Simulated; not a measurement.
## Debugging a calculation of InGaP₂

The input below was meant for crystalline InGaP₂, with r2SCAN, plane waves and PAW.

```yaml
crystal:
  lattice:
    - [2.0273717651, 1.1705036343, 6.6343427726]
    - [-2.0273717651, 1.1705036343, 6.6343427726]
    - [0.0, -2.3410072687, 6.6343427726]
  atoms:
    - { symbol: In, position: [0.500247, 0.500247, 0.500247] }
    - { symbol: Ga, position: [0.000219, 0.000219, 0.000219] }
    - { symbol: P, position: [0.119575, 0.119575, 0.119575] }
    - { symbol: P, position: [0.629958, 0.629958, 0.629958] }
basis:
  ecutwfc: 500
kpoints:
  mp_grid: { grid: [12, 12, 12] }
hamiltonian:
  xc: r2scan
scf:
  occupations: { method: gaussian, width: 0.02 }
  smearing: 0.1
output:
  forces: true
  stress: true
  eigenvalues: true
```

Command:

```bash
dft run input.yaml --threads 1 --pin off --max-ram 2560MiB --backend cpu --events-out ev --progress --plain --runs-dir out
```

Output, shortened:

```text
Error: YAML parse error: error: line 19 column 3: unknown field `smearing`, expected one of max_iter, algorithm, n_extra_bands, self_checks, convergence, lower_state_search, omitted_lower_state_checks, lower_solution_reach, mixing, occupations, eigensolver, initial_density, exx
  --> <input>:19:3
   |
17 | scf:
18 |   occupations: { method: gaussian, width: 0.02 }
19 |   smearing: 0.1
   |   ^ unknown field `smearing`, expected one of max_iter, algorithm, n_extra_bands, self_checks, convergence, lower_state_search, omitted_lower_state_checks, lower_solution_reach, mixing, occupations, eigensolver, initial_density, exx
20 | output:
21 |   forces: true
   |
```

Question: What is the cause?
A. Two atoms' positions swapped
B. A smearing wider than the gap allows
C. Starting moments far too small
D. A key that the program doesn't know
E. A Hubbard U on a species that isn't in the cell

Answer: D. The parser takes only the keys that it knows. The cure is the key removed, its setting being given under the right name.

The change to the input:

```diff
 scf:
-  smearing: 0.1
```

The mended run converges, with a pressure of -1.94 GPa, a largest force of 0.049 eV/Å.

Time of the mended run: 91 s on 1 thread of Oxide Virtual Turin-like Processor (Zen 5) (shared host), peak memory 0.84 GiB.